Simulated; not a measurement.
InP (P6_3mc) from a database structure at its r2SCAN geometry, in a PAW code. The base run uses HSE06 on a modest mesh; each further run changes one setting, sensibly or not. Doubtful ones may also carry a cap on iterations. All numbers are computed, and spin polarisation is off unless an edit sets a moment.

Base input:
```yaml
crystal:
  lattice:
    - [4.1703661302, 0.0, 0.0]
    - [-2.0851830651, 3.6116430119, 0.0]
    - [0.0, 0.0, 6.844726177]
  atoms:
    - { symbol: In, position: [0.6666666667, 0.3333333333, 0.5002426638] }
    - { symbol: In, position: [0.3333333333, 0.6666666667, 0.0002426638] }
    - { symbol: P, position: [0.6666666667, 0.3333333333, 0.8747583362] }
    - { symbol: P, position: [0.3333333333, 0.6666666667, 0.3747583362] }
kpoints:
  mp_grid: { grid: [6, 6, 2] }
hamiltonian:
  xc: hse06
scf:
  occupations: { method: fixed }
  n_extra_bands: 5
output:
  forces: true
  stress: true
  eigenvalues: true
```

Base results:
```
Basis set: ecut = 420 eV, 1985 PW (Γ)
Symmetry: 12 space group operations
Space group: P63mc (ITA 186)
k-points: 14 of 72
Exchange kernel: α = 0.2500, screened, ω = 0.2079 Å⁻¹, Wigner–Seitz truncation, v(0) = 1035.2009 eV·Å³, q-mesh 6×6×2
hybrid SCF converged: 2 outer / 11 inner (+3 warm-up)
Free energy (F): -12717.011744 eV
Fermi energy:    6.334213 eV
--- Forces (eV/Å), atoms counted from 1 ---
  atom   1  In      0.00000      0.00000    -0.00644
  atom   2  In      0.00000      0.00000    -0.00644
  atom   3  P       0.00000      0.00000      0.00645
  atom   4  P       0.00000      0.00000      0.00645
--- Stress (GPa, compression-positive) ---
       -0.224351       0.000000       0.000000
        0.000000      -0.224351       0.000000
        0.000000       0.000000      -0.377954
  P = ⅓ Tr σ = -0.2756 GPa (-2.756 kbar)
--- Band table (eV; the first three rows and the last of 14) ---
  k-point 0: bands = […, 0.1596, 5.2308, 5.2308, 6.2189, 6.3342, 6.3342, 7.7537, 8.2552, 11.0900, 11.0900, …]
  k-point 1: bands = […, 2.6286, 2.6286, 5.7289, 5.7289, 5.7289, 5.7289, 8.8649, 8.8649, 11.7155, 11.7155, …]
  k-point 2: bands = […, 0.3106, 3.7252, 4.5039, 4.7909, 5.8985, 6.0356, 9.0295, 9.3064, 10.8982, 11.5927, …]
  k-point 13: bands = […, 0.2554, 0.2554, 2.8855, 2.8855, 4.7784, 4.7784, 9.6135, 9.6135, 11.7643, 11.7643, …]
```
The gap over this mesh is 1.419 eV.

Command: `dft run input.yaml --threads 4 --pin off --max-ram 4608MiB --backend cpu --events-out ev --progress --plain --runs-dir out`. Wall time 36 s on 4 threads of Arm Neoverse N1 (shared host); peak host memory 1.5 GiB.

Question: These lines are set or replaced. What follows?
```yaml
hamiltonian:
  xc:
    exchange: pbe
    correlation: pbe
    exx: { coeff: 1.0, omega: 0.2078 }
```

Answer: That is 100 % exact exchange, screened with ω = 0.2078 1/Å, against HSE06's 25 % screened at 0.208 1/Å. The mean stress moves by -4.3 GPa and the gap on the mesh by +2.902 eV (to 4.321). Totals of different functionals aren't comparable.
```
Exchange kernel: α = 1.0000, screened, ω = 0.2078 Å⁻¹, Wigner–Seitz truncation, v(0) = 1035.8734 eV·Å³, q-mesh 6×6×2
hybrid SCF converged: 3 outer / 16 inner (+4 warm-up)
Free energy (F): -12745.280406 eV
Fermi energy:    4.865105 eV
--- Forces (eV/Å), atoms counted from 1 ---
  atom   1  In      0.00000      0.00000    -0.02795
  atom   2  In      0.00000      0.00000    -0.02795
  atom   3  P       0.00000      0.00000      0.02793
  atom   4  P       0.00000      0.00000      0.02793
--- Stress (GPa, compression-positive) ---
       -4.459504       0.000000       0.000000
        0.000000      -4.459504       0.000000
        0.000000       0.000000      -4.759981
  P = ⅓ Tr σ = -4.5597 GPa (-45.597 kbar)
--- Band table (eV; the first three rows and the last of 14) ---
  k-point 0: bands = […, -2.5782, 3.5039, 3.5039, 4.7184, 4.8651, 4.8651, 9.1863, 9.4351, 12.3390, 12.3390, …]
  k-point 1: bands = […, 0.5979, 0.5979, 4.1253, 4.1253, 4.1253, 4.1253, 10.1710, 10.1710, 13.0331, 13.0331, …]
  k-point 2: bands = […, -2.3517, 1.8189, 2.9716, 2.9870, 4.3521, 4.5031, 10.3680, 10.4921, 12.1497, 12.9730, …]
  k-point 13: bands = […, -2.3556, -2.3556, 0.7107, 0.7107, 2.9771, 2.9771, 10.7844, 10.7844, 12.7565, 12.7565, …]
```

Question: Predict the outcome of this edit.
```yaml
hamiltonian:
  xc: { exchange: pbe, correlation: pbe, exx: { coeff: 0.15, omega: 0.5 } }
```

Answer: That is 15 % exact exchange, screened with ω = 0.5 1/Å, against HSE06's 25 % screened at 0.208 1/Å. The mean stress moves by +1.2 GPa and the gap on the mesh by -0.554 eV (to 0.866). Totals of different functionals aren't comparable.
```
Exchange kernel: α = 0.1500, screened, ω = 0.5000 Å⁻¹, Wigner–Seitz truncation, v(0) = 180.9513 eV·Å³, q-mesh 6×6×2
hybrid SCF converged: 2 outer / 9 inner (+3 warm-up)
Free energy (F): -12713.162765 eV
Fermi energy:    6.627874 eV
--- Forces (eV/Å), atoms counted from 1 ---
  atom   1  In      0.00000      0.00000    -0.00166
  atom   2  In      0.00000      0.00000    -0.00166
  atom   3  P       0.00000      0.00000      0.00165
  atom   4  P       0.00000      0.00000      0.00165
--- Stress (GPa, compression-positive) ---
        0.970321       0.000000       0.000000
        0.000000       0.970321       0.000000
        0.000000       0.000000       0.846898
  P = ⅓ Tr σ = 0.9292 GPa (9.292 kbar)
--- Band table (eV; the first three rows and the last of 14) ---
  k-point 0: bands = […, 0.8280, 5.5968, 5.5968, 6.5215, 6.6279, 6.6279, 7.4937, 8.0221, 10.8011, 10.8011, …]
  k-point 1: bands = […, 3.0993, 3.0993, 6.0616, 6.0616, 6.0616, 6.0616, 8.6049, 8.6049, 11.4014, 11.4014, …]
  k-point 2: bands = […, 0.9599, 4.1518, 4.8257, 5.1804, 6.2163, 6.3489, 8.7740, 9.0601, 10.6140, 11.2732, …]
  k-point 13: bands = […, 0.8935, 0.8935, 3.3892, 3.3892, 5.1689, 5.1689, 9.3528, 9.3528, 11.4940, 11.4940, …]
```

Question: What happens with this change?
```yaml
hamiltonian:
  pseudopotentials: { kind: nc }
```

Answer: The run had no result when its short time limit came, after 18 iterations (the base needs 14).
```
Basis set: ecut = 952.398519 eV, 6851 PW (Γ)
[warm-up without exact exchange]
SCF iter   1: HF=-3993.459904 eV  Δρ=3.23e-2  dr2=1.73e0
SCF iter   2: HF=-3993.106223 eV  Δρ=1.45e-2  dr2=1.58e-1
SCF iter   3: HF=-3993.090950 eV  Δρ=6.33e-3  dr2=2.85e-2
SCF iter   4: HF=-3993.092906 eV  Δρ=4.20e-4  dr2=1.43e-4
SCF iter   5: HF=-3993.093265 eV  Δρ=2.59e-4  dr2=3.13e-5
SCF 1 stopped early in 5 iterations: F = -3993.093259 eV  dr2 = 3.13e-5
[exact exchange on]
SCF iter   1: HF=-3817.880811 eV  Δρ=3.45e-2  dr2=7.74e-1
SCF iter   2: HF=-3817.549051 eV  Δρ=3.99e-3  dr2=1.32e-2
SCF iter   3: HF=-3817.584320 eV  Δρ=3.61e-3  dr2=7.23e-3
SCF iter   4: HF=-3817.581334 eV  Δρ=1.12e-3  dr2=8.03e-4
SCF iter   5: HF=-3817.581045 eV  Δρ=1.67e-4  dr2=5.50e-5
SCF iter   6: HF=-3817.581411 eV  Δρ=1.48e-4  dr2=2.11e-5
SCF iter   7: HF=-3817.581403 eV  Δρ=1.22e-5  dr2=1.02e-6
SCF 2 stopped early in 7 iterations: F = -3817.581403 eV  dr2 = 1.02e-6
hybrid outer 1: dexx = +4.452e-2 eV, tail = 8.58e-5 eV
SCF iter   1: HF=-3817.584646 eV  Δρ=2.80e-4  dr2=3.09e-5
SCF iter   2: HF=-3817.584631 eV  Δρ=6.41e-5  dr2=8.14e-7
SCF iter   3: HF=-3817.584632 eV  Δρ=1.00e-5  dr2=7.32e-8
SCF iter   4: HF=-3817.584632 eV  Δρ=1.17e-6  dr2=6.43e-9
SCF iter   5: HF=-3817.584632 eV  Δρ=1.74e-6  dr2=2.81e-9
SCF iter   6: HF=-3817.584632 eV  Δρ=2.40e-7  dr2=3.37e-10
SCF 3 converged in 6 iterations: F = -3817.584632 eV  dr2 = 3.37e-10
hybrid outer 2: dexx = +2.853e-6 eV, tail = 3.33e-8 eV, Δε = 3.85e-4 eV, ΔF = 6.13e-4 eV/Å
```

Question: The input is altered as follows. How does the run end?
```yaml
hamiltonian:
  xc:
    exchange: pbe
    correlation: pbe
    exx: { coeff: 0.4, omega: 0.2078 }
```

Answer: That is 40 % exact exchange, screened with ω = 0.2078 1/Å, against HSE06's 25 % screened at 0.208 1/Å. The mean stress moves by -1.0 GPa and the gap on the mesh by +0.520 eV (to 1.939). Totals of different functionals aren't comparable.
Lines that differ from the base's log, and the results:
```
Exchange kernel: α = 0.4000, screened, ω = 0.2078 Å⁻¹, Wigner–Seitz truncation, v(0) = 1035.8734 eV·Å³, q-mesh 6×6×2
hybrid SCF converged: 2 outer / 13 inner (+3 warm-up)
Free energy (F): -12722.532005 eV
Fermi energy:    6.068095 eV
--- Forces (eV/Å), atoms counted from 1 ---
  atom   1  In      0.00000      0.00000    -0.01113
  atom   2  In      0.00000      0.00000    -0.01113
  atom   3  P       0.00000      0.00000      0.01112
  atom   4  P       0.00000      0.00000      0.01112
--- Stress (GPa, compression-positive) ---
       -1.225900       0.000000       0.000000
        0.000000      -1.225900       0.000000
        0.000000       0.000000      -1.407102
  P = ⅓ Tr σ = -1.2863 GPa (-12.863 kbar)
```

Question: What happens with this change?
```yaml
scf:
  exx: { max_outer_iter: 2 }
```

Answer: The cap isn't what ends this run: it converges, in 16 iterations in all (the base: 14). Energy, stress and gap stay within 1 meV an atom, 0.1 GPa and 0.005 eV of the base.

No spin-orbit coupling is included; it can move band edges with weight on the heavy atoms by tenths of an eV.

The stress of a hybrid is loosely converged in these runs.

The meshes of the hybrids are coarse, so their gaps aren't converged to the digits shown.
